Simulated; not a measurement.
# Zr2Cu: pressure against volume

One table from this session's results is given with a row withheld; the runs are named, their logs left out.

Computed with an electronic-structure code (DFT LDA, scalar-relativistic, unless a step's input says otherwise).

## The starting structure

The structure is tetragonal, space group I4/mmm (No. 139). The conventional cell has a = 3.220 Å, b = 3.220 Å, c = 11.183 Å, α = 90.00°, β = 90.00°, γ = 90.00°. Zr (site symmetry 4mm) has 4 Cu at 2.90 Å and 8 Zr at 3.04 to 3.22 Å in its first shell of neighbours. Around Cu (site symmetry 4/mmm) lie 8 Zr at 2.90 Å and 4 Cu at 3.22 Å.

As a file:

```
Zr Cu
1.0
    -1.61020    1.61020    5.59160
     1.61020   -1.61020    5.59160
     1.61020    1.61020   -5.59160
Zr Cu
2 1
Direct
  0.34000 0.34000 0.00000
  0.66000 0.66000 0.00000
  0.00000 0.00000 0.00000
```

Atoms are numbered in the order of the input: Zr1, Zr2, Cu3.

The first run:

The input, input.yaml:

```yaml
crystal:
  lattice:
    - [-1.5884378728, 1.5884378728, 5.5160285739]
    - [1.5884378728, -1.5884378728, 5.5160285739]
    - [1.5884378728, 1.5884378728, -5.5160285739]
  atoms:
    - { symbol: Zr, position: [0.34, 0.34, 0.0] }
    - { symbol: Zr, position: [0.66, 0.66, 0.0] }
    - { symbol: Cu, position: [0.0, 0.0, 0.0] }
kpoints:
  mp_grid: { grid: [14, 14, 14] }
  band_path:
    path:
      - [0.0, 0.0, 0.0]
      - [0.0, 0.0, 0.5]
      - [0.25, 0.25, 0.25]
      - [0.0, 0.5, 0.0]
      - [0.0, 0.0, 0.0]
      - [0.5, 0.5, -0.5]
      - [0.2707313441, 0.7292686559, -0.2707313441]
      - [-0.2707313441, 0.2707313441, 0.2707313441]
      - [0.0, 0.0, 0.0]
    npoints: 5
scf:
  occupations: { method: fermi_dirac, width: 0.05 }
hamiltonian:
  xc: lda
  pseudopotentials: { kind: all_electron, lapw: { basis_error: 0.001 } }
output:
  forces: true
  stress: true
  eigenvalues: true
```

On the command line:

```
$ dft run input.yaml --threads 1 --pin off --max-ram 4096MiB --backend cpu --events-out ev --progress --plain --runs-dir out
```

Among the steps run: Volume × 0.96, LAPW; Volume × 0.96, PAW; Volume × 0.96, crystal datasets; Volume × 0.99, LAPW; Volume × 0.99, PAW; Volume × 0.99, crystal datasets; Volume × 1.02, LAPW; Volume × 1.02, PAW; Volume × 1.02, crystal datasets; Volume × 1.06, LAPW; Volume × 1.06, PAW; Volume × 1.06, crystal datasets.

One of the session's tables, all rows but one given; the rest of the session is left out.

| method | volume (Å³/atom) | pressure (GPa) | largest force (eV/Å) |
| --- | --- | --- | --- |
| LAPW | 18.557 | -1.61 | 1.191 |
| LAPW | 19.137 | -5.00 | 1.070 |
| LAPW | 19.717 | -7.91 | 0.951 |
| LAPW | 20.490 | -11.16 | 0.799 |
| PAW | 18.557 | ? | ? |
| PAW | 19.137 | -5.01 | 1.067 |
| PAW | 19.717 | -7.92 | 0.949 |
| PAW | 20.490 | -11.18 | 0.797 |
| crystal datasets | 18.557 | -1.61 | 1.191 |
| crystal datasets | 19.137 | -5.00 | 1.069 |
| crystal datasets | 19.717 | -7.91 | 0.951 |
| crystal datasets | 20.490 | -11.16 | 0.799 |

Estimate the missing values for PAW, 18.557.

The run gave: pressure (GPa): -1.62; largest force (eV/Å): 1.189. In the column «pressure (GPa)» it lies between crystal datasets, 19.137 (-5.00) and LAPW, 18.557 (-1.61).

Limits of these values: Warnings in the runs' records: gradients without spin orbit, crystal datasets made.

Cost: 12 timed runs behind this (inputs of 3 atoms) took 20 s to 3.4 min of wall time each (median 76 s), on one thread of Arm Neoverse V1. The hosts were shared, and the program was a development build.
